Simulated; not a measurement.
The following input was run with an electronic-structure code.

```yaml
crystal:
  lattice:
    - [6.2188310403, 0.0, 0.0]
    - [0.0, 4.9787845624, 0.0]
    - [0.0, 0.0, 26.0088766065]
  atoms:
    - { symbol: Al, position: [0.5, 0.9984424904, 0.307587295] }
    - { symbol: Al, position: [0.0, 0.9984424904, 0.307587295] }
    - { symbol: "N", position: [0.5, 0.6165575096, 0.307587295] }
    - { symbol: "N", position: [0.0, 0.6165575096, 0.307587295] }
    - { symbol: Al, position: [0.75, 0.4984424904, 0.3420990102] }
    - { symbol: Al, position: [0.25, 0.4984424904, 0.3420990102] }
    - { symbol: "N", position: [0.75, 0.1165575096, 0.3420990102] }
    - { symbol: "N", position: [0.25, 0.1165575096, 0.3420990102] }
    - { symbol: Al, position: [0.75, 0.9984424904, 0.4111224408] }
    - { symbol: Al, position: [0.25, 0.9984424904, 0.4111224408] }
    - { symbol: "N", position: [0.75, 0.6165575096, 0.4111224408] }
    - { symbol: "N", position: [0.25, 0.6165575096, 0.4111224408] }
    - { symbol: Al, position: [0.0, 0.4965143227, 0.4437720786] }
    - { symbol: Al, position: [0.5, 0.4965143227, 0.4437720786] }
    - { symbol: "N", position: [0.0, 0.1162351727, 0.4446308502] }
    - { symbol: "N", position: [0.5, 0.1162351727, 0.4446308502] }
    - { symbol: Al, position: [0.0, 1.0043883611, 0.5172264991] }
    - { symbol: Al, position: [0.5, 1.0043883611, 0.5172264991] }
    - { symbol: "N", position: [0.0, 0.6226809138, 0.5147177679] }
    - { symbol: "N", position: [0.5, 0.6226809138, 0.5147177679] }
    - { symbol: Al, position: [0.25, 0.4727364244, 0.539111736] }
    - { symbol: Al, position: [0.75, 0.4727364244, 0.539111736] }
    - { symbol: "N", position: [0.25, 0.1199543021, 0.5473494617] }
    - { symbol: "N", position: [0.75, 0.1199543021, 0.5473494617] }
    - { symbol: I, position: [0.8333333333, 0.7384572135, 0.6805962779] }
    - { symbol: H, position: [0.8333333333, 0.7384572135, 0.6142496984] }
basis:
  ecutwfc: 420
kpoints:
  mp_grid: { grid: [3, 3, 1] }
hamiltonian:
  xc: pbe
  dispersion: d3bj
scf:
  occupations: { method: gaussian, width: 0.05 }
output:
  forces: true
  eigenvalues: true
  write_density: true
  write_potential: true
  elf: true
  volumetric_format: npy
relax:
  adjacent_minimum: "off"
  f_tol: 0.04
  max_steps: 100
  constraints: [{ sites: [0, 1, 2, 3, 4, 5, 6, 7, 8, 9, 10, 11] }]
efield:
  axis: 3
  dipole_correction: true
  ramp_width: 0.04
```

Launched with
```bash
dft run input.yaml --threads 2 --pin off --max-ram 6144MiB --backend cpu --events-out ev --progress --plain --runs-dir out
```

The calculation used DFT PBE+D3(BJ), scalar-relativistic, plane waves, PAW.

Abridged output:

```
Pseudopotentials: kind: paw
Pseudopotential: Al, paw, valence charge 3, recommended cutoff 420 eV (normal)
Pseudopotential: N, paw, valence charge 5, recommended cutoff 420 eV (normal)
Pseudopotential: I, paw, valence charge 17, recommended cutoff 420 eV (normal)
Pseudopotential: H, paw, valence charge 1, recommended cutoff 420 eV (normal)
Functional definition: PBE
Crystal: 26 atoms, lattice volume = 805.293 Å³
Basis set: ecut = 420 eV, 15791 PW (Γ), exchange–correlation on 90×72×360 points (8 copies of the dense FFT grid, shifted against one another)
Bands: 83, of which v1, the nominal top of the filled ones, is band 57 counted from 1 (56 counted from 0)
Symmetry: 1 space group operations
Space group: P1 (ITA 1), of the structure as read, at distance tolerance 9.3e-5 Å
k-points: 5 of 9 (time reversal used)
Initial density: superposition of atomic densities (neutral atoms: chi_scale 0, normalization atom), corrected by the library's trained network
Initial wavefunctions: pseudopotential atomic-orbital guess
Functional: x = pbe(κ = 0.804, μ = 0.21951497), c = pbe(β = 0.06672455)
SCF iter   1: F=—  HF=-18615.372995 eV  |F-HF|=—  |Δ(HF+E_count)|=         —  Δρ=1.63e-3  dr2=3.31e-2  ethr=1.77e-3  p=-0.124 e·Å  D=-2.78e-2 V/Å  ΔV_dip=0.72 eV  dr2_dipole=3.30e-3  V_vac-E_F(+/−)=4.87/4.15 eV  ⟨swp⟩=8.8  Hψ=2283  notcnv=0  defer=69
efield: sawtooth ramp at fractional position 0.9741 (placed from the atoms, in the widest stretch of the axis that holds none; the zero of the levels goes with the place), width 0.0400; the density the first Hamiltonian is built on has a dipole p = -0.124 e·Å; the dipole correction subtracts the counter field D = -2.78e-2 V/Å, which shifts the + side's vacuum level by +0.72 eV against the − side's; the planar-averaged density in the ramp window peaks in size at 1.2e-5 e/Å³
SCF iter   2: F=—  HF=-18615.369242 eV  |F-HF|=—  |Δ(HF+E_count)|=   3.75e-3  Δρ=9.21e-4  dr2=7.72e-3  ethr=2.90e-5  p=-0.083 e·Å  D=-1.86e-2 V/Å  ΔV_dip=0.48 eV  dr2_dipole=1.12e-6  V_vac-E_F(+/−)=4.72/4.23 eV  ⟨swp⟩=2.0  Hψ=689  notcnv=0  defer=109
SCF iter   3: F=—  HF=-18615.370395 eV  |F-HF|=—  |Δ(HF+E_count)|=   1.15e-3  Δρ=5.12e-4  dr2=2.56e-3  ethr=6.77e-6  p=-0.082 e·Å  D=-1.84e-2 V/Å  ΔV_dip=0.48 eV  dr2_dipole=1.82e-6  V_vac-E_F(+/−)=4.69/4.21 eV  ⟨swp⟩=2.0  Hψ=517  notcnv=0  defer=109
SCF iter   4: F=—  HF=-18615.370864 eV  |F-HF|=—  |Δ(HF+E_count)|=   4.68e-4  Δρ=2.22e-4  dr2=5.42e-4  ethr=2.24e-6  p=-0.084 e·Å  D=-1.89e-2 V/Å  ΔV_dip=0.49 eV  dr2_dipole=2.93e-5  V_vac-E_F(+/−)=4.72/4.23 eV  ⟨swp⟩=2.0  Hψ=531  notcnv=0  defer=109
SCF iter   5: F=-18615.370866 eV  HF=-18615.370861 eV  |F-HF|=4.59e-6  |Δ(HF+E_count)|=   2.83e-6  Δρ=6.89e-5  dr2=3.77e-5  ethr=4.76e-7  p=-0.081 e·Å  D=-1.82e-2 V/Å  ΔV_dip=0.47 eV  dr2_dipole=1.60e-6  V_vac-E_F(+/−)=4.70/4.23 eV  ⟨swp⟩=2.0  Hψ=538  notcnv=0  defer=109
SCF iter   6: F=-18615.370875 eV  HF=-18615.370878 eV  |F-HF|=2.96e-6  |Δ(HF+E_count)|=   1.69e-5  Δρ=2.96e-5  dr2=7.45e-6  ethr=3.31e-8  p=-0.082 e·Å  D=-1.83e-2 V/Å  ΔV_dip=0.48 eV  dr2_dipole=2.13e-7  V_vac-E_F(+/−)=4.71/4.23 eV  ⟨swp⟩=33.2  Hψ=5501  notcnv=0
SCF 1 converged in 6 iterations: F = -18615.370875 eV  dr2 = 7.45e-6
relax step   1: F+E_penalty+E_count = -18615.37087505 eV  Δ(F+E_penalty+E_count) = +0.000e0 eV  max|allowed force component| = 1.256e0 eV/Å  Δτ_max = 0.0000 Å  (6 SCF iters, dr2 threshold 4.00e-5 eV, accepted)
Initial density: handed on by an earlier stage of this run
Initial wavefunctions: those handed on with the density
SCF iter   1: F=—  HF=-18615.520814 eV  |F-HF|=—  |Δ(HF+E_count)|=         —  Δρ=4.13e-3  dr2=7.91e-2  ethr=6.99e-5  p=-0.082 e·Å  D=-1.83e-2 V/Å  ΔV_dip=0.48 eV  dr2_dipole=1.64e-3  V_vac-E_F(+/−)=4.70/4.22 eV  ⟨swp⟩=2.0  Hψ=1666  notcnv=0  defer=106
efield: sawtooth ramp at fractional position 0.9741 (handed on by an earlier solve), width 0.0400; the density the first Hamiltonian is built on has a dipole p = -0.082 e·Å; the dipole correction subtracts the counter field D = -1.83e-2 V/Å, which shifts the + side's vacuum level by +0.48 eV against the − side's; the planar-averaged density in the ramp window peaks in size at 3.2e-6 e/Å³
SCF iter   2: F=—  HF=-18615.505627 eV  |F-HF|=—  |Δ(HF+E_count)|=   1.52e-2  Δρ=1.68e-3  dr2=1.26e-2  ethr=6.94e-5  p=-0.050 e·Å  D=-1.12e-2 V/Å  ΔV_dip=0.29 eV  dr2_dipole=1.83e-4  V_vac-E_F(+/−)=4.51/4.22 eV  ⟨swp⟩=2.8  Hψ=614  notcnv=0  defer=106
SCF iter   3: F=—  HF=-18615.505364 eV  |F-HF|=—  |Δ(HF+E_count)|=   2.63e-4  Δρ=6.50e-4  dr2=2.16e-3  ethr=1.10e-5  p=-0.071 e·Å  D=-1.59e-2 V/Å  ΔV_dip=0.41 eV  dr2_dipole=8.17e-5  V_vac-E_F(+/−)=4.63/4.22 eV  ⟨swp⟩=2.0  Hψ=531  notcnv=0  defer=106
SCF iter   4: F=—  HF=-18615.505536 eV  |F-HF|=—  |Δ(HF+E_count)|=   1.72e-4  Δρ=1.56e-4  dr2=2.02e-4  ethr=1.90e-6  p=-0.065 e·Å  D=-1.46e-2 V/Å  ΔV_dip=0.38 eV  dr2_dipole=4.56e-6  V_vac-E_F(+/−)=4.60/4.22 eV  ⟨swp⟩=2.0  Hψ=699  notcnv=0  defer=108
SCF iter   5: F=-18615.505498 eV  HF=-18615.505541 eV  |F-HF|=4.32e-5  |Δ(HF+E_count)|=   4.75e-6  Δρ=8.84e-5  dr2=6.74e-5  ethr=8.65e-8  p=-0.066 e·Å  D=-1.49e-2 V/Å  ΔV_dip=0.39 eV  dr2_dipole=1.00e-7  V_vac-E_F(+/−)=4.61/4.22 eV  ⟨swp⟩=27.2  Hψ=5011  notcnv=0
SCF 2 converged in 5 iterations: F = -18615.505498 eV  dr2 = 6.74e-5
relax step   2: F+E_penalty+E_count = -18615.50549793 eV  Δ(F+E_penalty+E_count) = -1.346e-1 eV  max|allowed force component| = 7.823e-1 eV/Å  Δτ_max = 0.1942 Å  (5 SCF iters, dr2 threshold 9.86e-5 eV, accepted)
SCF iter   1: F=—  HF=-18615.656222 eV  |F-HF|=—  |Δ(HF+E_count)|=         —  Δρ=2.73e-3  dr2=3.90e-2  ethr=5.81e-4  p=-0.066 e·Å  D=-1.49e-2 V/Å  ΔV_dip=0.39 eV  dr2_dipole=4.96e-4  V_vac-E_F(+/−)=4.61/4.22 eV  ⟨swp⟩=3.6  Hψ=947  notcnv=0  defer=108
efield: sawtooth ramp at fractional position 0.9741 (handed on by an earlier solve), width 0.0400; the density the first Hamiltonian is built on has a dipole p = -0.066 e·Å; the dipole correction subtracts the counter field D = -1.49e-2 V/Å, which shifts the + side's vacuum level by +0.39 eV against the − side's; the planar-averaged density in the ramp window peaks in size at 2.6e-6 e/Å³
SCF iter   2: F=—  HF=-18615.651099 eV  |F-HF|=—  |Δ(HF+E_count)|=   5.12e-3  Δρ=1.41e-3  dr2=1.00e-2  ethr=3.42e-5  p=-0.085 e·Å  D=-1.92e-2 V/Å  ΔV_dip=0.50 eV  dr2_dipole=2.12e-6  V_vac-E_F(+/−)=4.72/4.22 eV  ⟨swp⟩=2.0  Hψ=688  notcnv=0  defer=110
SCF iter   3: F=—  HF=-18615.650338 eV  |F-HF|=—  |Δ(HF+E_count)|=   7.61e-4  Δρ=6.16e-4  dr2=3.79e-3  ethr=8.80e-6  p=-0.080 e·Å  D=-1.79e-2 V/Å  ΔV_dip=0.47 eV  dr2_dipole=1.42e-4  V_vac-E_F(+/−)=4.69/4.22 eV  ⟨swp⟩=2.0  Hψ=575  notcnv=0  defer=110
   ...
efield: sawtooth ramp at fractional position 0.9741 (handed on by an earlier solve), width 0.0400; the density the first Hamiltonian is built on has a dipole p = -0.255 e·Å; the dipole correction subtracts the counter field D = -5.72e-2 V/Å, which shifts the + side's vacuum level by +1.49 eV against the − side's; the planar-averaged density in the ramp window peaks in size at 2.8e-6 e/Å³
SCF iter   2: F=—  HF=-18618.657224 eV  |F-HF|=—  |Δ(HF+E_count)|=   3.32e-3  Δρ=8.65e-4  dr2=3.07e-3  ethr=1.33e-5  p=-0.257 e·Å  D=-5.78e-2 V/Å  ΔV_dip=1.50 eV  dr2_dipole=1.02e-7  V_vac-E_F(+/−)=5.71/4.21 eV  ⟨swp⟩=2.2  Hψ=689  notcnv=0  defer=103
SCF iter   3: F=—  HF=-18618.657290 eV  |F-HF|=—  |Δ(HF+E_count)|=   6.65e-5  Δρ=3.33e-4  dr2=8.16e-4  ethr=2.69e-6  p=-0.257 e·Å  D=-5.77e-2 V/Å  ΔV_dip=1.50 eV  dr2_dipole=3.36e-6  V_vac-E_F(+/−)=5.71/4.21 eV  ⟨swp⟩=2.0  Hψ=562  notcnv=0  defer=103
SCF iter   4: F=—  HF=-18618.657160 eV  |F-HF|=—  |Δ(HF+E_count)|=   1.30e-4  Δρ=7.61e-5  dr2=3.92e-5  ethr=7.16e-7  p=-0.258 e·Å  D=-5.79e-2 V/Å  ΔV_dip=1.51 eV  dr2_dipole=6.10e-7  V_vac-E_F(+/−)=5.72/4.21 eV  ⟨swp⟩=2.0  Hψ=564  notcnv=0  defer=103
SCF iter   5: F=-18618.657159 eV  HF=-18618.657168 eV  |F-HF|=8.55e-6  |Δ(HF+E_count)|=   7.20e-6  Δρ=3.81e-5  dr2=1.35e-5  ethr=3.44e-8  p=-0.259 e·Å  D=-5.81e-2 V/Å  ΔV_dip=1.51 eV  dr2_dipole=5.00e-7  V_vac-E_F(+/−)=5.72/4.21 eV  ⟨swp⟩=24.6  Hψ=5035  notcnv=0
SCF 14 converged in 5 iterations: F = -18618.657159 eV  dr2 = 1.35e-5
relax step  14: F+E_penalty+E_count = -18618.65715907 eV  Δ(F+E_penalty+E_count) = -1.833e-2 eV  max|allowed force component| = 3.707e-2 eV/Å  Δτ_max = 0.0958 Å  (5 SCF iters, dr2 threshold 6.21e-5 eV, accepted)
SCF iter   1: F=—  HF=-18618.658317 eV  |F-HF|=—  |Δ(HF+E_count)|=         —  Δρ=3.84e-5  dr2=1.37e-5  ethr=1.20e-8  p=-0.259 e·Å  D=-5.81e-2 V/Å  ΔV_dip=1.51 eV  dr2_dipole=5.03e-7  V_vac-E_F(+/−)=5.72/4.21 eV  ⟨swp⟩=1.0  Hψ=1000  notcnv=0
efield: sawtooth ramp at fractional position 0.9741 (handed on by an earlier solve), width 0.0400; the density the first Hamiltonian is built on has a dipole p = -0.259 e·Å; the dipole correction subtracts the counter field D = -5.81e-2 V/Å, which shifts the + side's vacuum level by +1.51 eV against the − side's; the planar-averaged density in the ramp window peaks in size at 2.8e-6 e/Å³
SCF iter   2: F=—  HF=-18618.657167 eV  |F-HF|=—  |Δ(HF+E_count)|=   1.15e-3  Δρ=1.87e-5  dr2=3.12e-6  ethr=1.20e-8  p=-0.258 e·Å  D=-5.80e-2 V/Å  ΔV_dip=1.51 eV  dr2_dipole=5.62e-8  V_vac-E_F(+/−)=5.72/4.21 eV  ⟨swp⟩=2.0  Hψ=571  notcnv=0
SCF iter   3: F=—  HF=-18618.657167 eV  |F-HF|=—  |Δ(HF+E_count)|=   1.53e-7  Δρ=8.00e-6  dr2=4.77e-7  ethr=2.74e-9  p=-0.258 e·Å  D=-5.80e-2 V/Å  ΔV_dip=1.51 eV  dr2_dipole=3.59e-11  V_vac-E_F(+/−)=5.72/4.21 eV  ⟨swp⟩=2.0  Hψ=526  notcnv=0
SCF iter   4: F=—  HF=-18618.657167 eV  |F-HF|=—  |Δ(HF+E_count)|=   5.34e-7  Δρ=4.29e-6  dr2=1.77e-7  ethr=8.77e-11  p=-0.258 e·Å  D=-5.80e-2 V/Å  ΔV_dip=1.51 eV  dr2_dipole=3.74e-9  V_vac-E_F(+/−)=5.72/4.21 eV  ⟨swp⟩=16.6  Hψ=3354  notcnv=0
SCF iter   5: F=-18618.657167 eV  HF=-18618.657167 eV  |F-HF|=4.08e-9  |Δ(HF+E_count)|=   1.99e-9  Δρ=1.13e-6  dr2=1.01e-8  ethr=8.77e-11  p=-0.258 e·Å  D=-5.80e-2 V/Å  ΔV_dip=1.51 eV  dr2_dipole=1.72e-11  V_vac-E_F(+/−)=5.72/4.21 eV  ⟨swp⟩=10.4  Hψ=2818  notcnv=0
SCF 15 converged in 5 iterations: F = -18618.657167 eV  dr2 = 1.01e-8
relax step  15: F+E_penalty+E_count = -18618.65716717 eV  Δ(F+E_penalty+E_count) = -8.097e-6 eV  max|allowed force component| = 3.718e-2 eV/Å  Δτ_max = 0.0000 Å  (5 SCF iters, accepted)
WARN: The output density's exchange-correlation potential varies sharply where the density is thin. Do not read a vacuum level from v_tot or v_xc, or from such a field of the output density. On a cell that repeats whose density bears no net charge and no dipole along the vacuum's axis use v_es (v_loc + v_h of the components); under efield.dipole_correction with no amplitude use v_es + v_field, which holds any external_charges[].barrier, or the levels of the report's work_function block, which leave it out; under a non-zero efield.amplitude the vacuum is tilted and has no level; on a cell that repeats and bears such a dipole with no correction it is tilted too, and efield.dipole_correction wi ...
SCF converged after 5 iterations
Free energy (F): -18618.657167 eV
Harris-Foulkes:  -18618.657167 eV  (|F-HF|=4.08e-9)
Internal energy: -18618.657167 eV  (E = F + TS)
E sigma→0 (E₀):  -18618.657167 eV
Fermi energy:    -0.258547 eV
Dipole field:    D = -0.058015 V/Å  (p = -0.258188 e·Å, saw-weighted, corrected)
Work function:   Φ+ = 5.7184 eV   Φ− = 4.2095 eV
Levels:          The Fermi level and band energies are counted from a zero that moves with the ramp; work functions are not
--- Per-component energies (eV) ---
  E_band       = -1122.980383
  E_kinetic    = 2098.654473
  E_local      = -67601.740493  (includes V_loc(G=0)·N_el)
  E_nonlocal   = 577.866780
  E_hartree    = 32964.272538
  E_xc         = -1351.080350
  E_vxc        = -1424.763023  (∫ρ·V_xc dr)
  E_paw        = -11957.936224  (= ΣΔE_a)
  E_vpaw       = -695.951735  (= ΣTr[D̂ρ^β])
  E_aug_tail   = -0.000084  (compensation charges beyond the density's cutoff)
  E_efield     = 0.007489  (sawtooth field / dipole correction)
  E_vefield    = -5.591657  (∫n·V_field dr)
  E_ewald      = 26656.559201
  E_disp       = -5.260499  (pairwise vdW)
  E_smearing   =  0.000000  (= −TS)
--- Forces (eV/Å), atoms counted from 1 ---
  atom   1  Al     0.01040324    -1.82807982     1.86062633
  atom   2  Al    -0.01038577    -1.82725490     1.86350769
  atom   3  N     -0.00529413     0.80962247     0.32595129
  atom   4  N      0.00545992     0.80818670     0.32934427
  atom   5  Al    -0.00600064     1.04506980    -1.64510324
  atom   6  Al     0.00646586     1.04651724    -1.64986124
  atom   7  N     -0.00159177     0.32289853    -1.26952163
  atom   8  N      0.00178108     0.32302773    -1.22277715
  atom   9  Al    -0.00511176    -0.41478525     0.16083949
  atom  10  Al     0.00807534    -0.31068913     0.23209964
  atom  11  N     -0.02155982     0.03949001     0.43285653
  atom  12  N      0.02870174    -0.01174988     0.59605891
  atom  13  Al    -0.00171202    -0.00210402     0.01527501
  atom  14  Al     0.00089151     0.00049538     0.01584008
  atom  15  N      0.00832776    -0.00021938    -0.01158480
  atom  16  N     -0.00840763     0.00011945    -0.01812463
  atom  17  Al    -0.02063227     0.00582974     0.03503326
  atom  18  Al     0.02411293     0.00207931     0.03717712
  atom  19  N      0.01178226    -0.00716158    -0.02642160
  atom  20  N     -0.01251449    -0.00889049    -0.02608446
  atom  21  Al     0.00448970    -0.00363585    -0.01700080
  atom  22  Al    -0.00068169     0.02061346     0.01098888
  atom  23  N      0.00131492     0.00415001    -0.00013280
  atom  24  N     -0.00389449    -0.02283968    -0.01316410
  atom  25  I     -0.00771281    -0.02654641    -0.00376607
  atom  26  H     -0.00630841     0.03620069    -0.01205334
--- Band table (eV; the first three rows and the last of 5) ---
  k-point 0: bands = ["-44.3160", "-44.2783", "-44.2677", "-44.1695", "-44.1692", "-16.7170", "-16.1983", "-15.4772", "-15.1190", "-15.0232", "-14.9568", "-14.4467", "-14.2702", "-14.2318", "-13.6190", "-13.2683", "-13.0013", "-12.0017", "-7.4050", "-7.1937", "-6.7392", "-6.7331", "-6.4834", "-6.0162", "-5.9603", "-5.9559", "-5.5255", "-5.3915", "-5.2885", "-5.1499", "-5.1420", "-4.8020", "-4.5942", "-4.4475", "-4.3208", "-3.9761", "-3.6907", "-3.6471", "-3.4455", "-3.2978", "-3.2461", "-3.1531", "-2.8622", "-2.8003", "-2.7325", "-2.6810", "-2.4950", "-2.2470", "-2.2247", "-1.8784", "-1.8717", "-1.6064", "-1.5269", "-1.2967", "-1.2727", "-1.1953", "-1.0476", "0.5238", "1.9397", "2.1852", "3. ...
  k-point 1: bands = ["-44.3159", "-44.2783", "-44.2677", "-44.1694", "-44.1692", "-16.3668", "-15.9627", "-15.5562", "-15.0349", "-14.9577", "-14.9019", "-14.8414", "-14.4078", "-14.3856", "-13.7472", "-13.5174", "-12.9505", "-12.0021", "-7.4168", "-7.0681", "-7.0491", "-6.7923", "-6.7099", "-6.5652", "-6.3428", "-6.1703", "-5.9697", "-5.8780", "-5.5562", "-4.6164", "-4.3462", "-4.3308", "-3.9995", "-3.8054", "-3.6928", "-3.6554", "-3.4779", "-3.4203", "-3.3739", "-3.3059", "-3.1143", "-2.9322", "-2.7419", "-2.6556", "-2.5560", "-2.5267", "-2.5062", "-2.4816", "-2.4482", "-2.2983", "-2.0494", "-1.7320", "-1.5431", "-1.4615", "-1.3250", "-1.1845", "-1.0420", "0.8082", "1.7956", "2.3554", "3. ...
  k-point 2: bands = ["-44.3159", "-44.2783", "-44.2677", "-44.1695", "-44.1692", "-16.5083", "-16.0816", "-15.7048", "-15.4277", "-15.0957", "-14.8046", "-14.4979", "-14.3406", "-14.1931", "-13.5749", "-13.1898", "-13.0510", "-11.9985", "-7.1499", "-6.9435", "-6.4099", "-6.2596", "-6.1585", "-6.1482", "-5.8935", "-5.6930", "-5.5308", "-5.3707", "-5.3491", "-5.1161", "-5.0252", "-4.8908", "-4.7569", "-4.5567", "-4.3310", "-4.1959", "-4.0855", "-3.8351", "-3.6990", "-3.6529", "-3.4486", "-3.1859", "-3.0754", "-2.9077", "-2.6777", "-2.6294", "-2.5059", "-2.3713", "-2.3348", "-2.2792", "-1.9413", "-1.8201", "-1.7446", "-1.3403", "-1.2897", "-1.2569", "-1.1804", "0.9203", "1.5198", "2.6152", "3. ...
  k-point 4: bands = ["-44.3159", "-44.2783", "-44.2677", "-44.1694", "-44.1692", "-16.2121", "-15.8460", "-15.4538", "-15.3607", "-15.0437", "-14.8840", "-14.7739", "-14.5624", "-14.5016", "-13.7381", "-13.3886", "-13.1038", "-11.9979", "-7.2448", "-6.6976", "-6.6140", "-6.5220", "-6.3320", "-6.2322", "-6.1161", "-5.9971", "-5.8291", "-5.7153", "-5.3439", "-5.0987", "-4.8015", "-4.4181", "-4.3623", "-4.2173", "-4.0314", "-3.9091", "-3.6885", "-3.6269", "-3.5561", "-3.4475", "-3.3391", "-3.0824", "-2.9625", "-2.8556", "-2.7102", "-2.5753", "-2.4679", "-2.3576", "-2.2890", "-2.2737", "-2.2223", "-1.8808", "-1.6716", "-1.6182", "-1.3572", "-1.1781", "-1.0821", "1.0142", "1.4724", "2.7065", "4. ...
--- Relaxed structure (15 steps of the walk, 14 accepted, 0 SCFs on fresh bases) ---
  F+E_penalty+E_count = -18618.65716717 eV   max|allowed force component| = 3.718e-2 eV/Å
  atoms:
    - { symbol: Al, position: [0.5, 0.99844249, 0.307587295] }
    - { symbol: Al, position: [0.0, 0.99844249, 0.307587295] }
    - { symbol: N, position: [0.5, 0.61655750, 0.307587295] }
    - { symbol: N, position: [0.0, 0.61655750, 0.307587295] }
    - { symbol: Al, position: [0.75, 0.49844249, 0.34209901] }
    - { symbol: Al, position: [0.25, 0.49844249, 0.34209901] }
    - { symbol: N, position: [0.75, 0.11655750, 0.34209901] }
    - { symbol: N, position: [0.25, 0.11655750, 0.34209901] }
    - { symbol: Al, position: [0.75, 0.99844249, 0.41112244] }
    - { symbol: Al, position: [0.25, 0.99844249, 0.41112244] }
    - { symbol: N, position: [0.75, 0.61655750, 0.41112244] }
    - { symbol: N, position: [0.25, 0.61655750, 0.41112244] }
    - { symbol: Al, position: [-0.00102991, 0.49901908, 0.44470521] }
    - { symbol: Al, position: [0.50110797, 0.49914601, 0.44488196] }
    - { symbol: N, position: [-0.00115493, 0.11739404, 0.44471925] }
    - { symbol: N, position: [0.50119138, 0.11728892, 0.44483453] }
    - { symbol: Al, position: [0.00753236, 1.00123738, 0.51509461] }
    - { symbol: Al, position: [0.49255062, 1.00139662, 0.51525349] }
    - { symbol: N, position: [-0.00173663, 0.62099749, 0.51473806] }
    - { symbol: N, position: [0.50203074, 0.62086350, 0.51523314] }
    - { symbol: Al, position: [0.24949584, 0.47879955, 0.54129721] }
    - { symbol: Al, position: [0.75090084, 0.49961826, 0.54941327] }
    - { symbol: N, position: [0.24986710, 0.12263334, 0.54688867] }
    - { symbol: N, position: [0.75016734, 0.12276482, 0.54589858] }
    - { symbol: I, position: [0.76430398, 0.62005771, 0.64476358] }
    - { symbol: H, position: [0.75144287, 1.05341480, 0.58337490] }
```

The relaxation met its thresholds.

The run took 7.3 min on 2 threads of Arm Neoverse V1, with other jobs on the host, peak memory 1.2 GiB.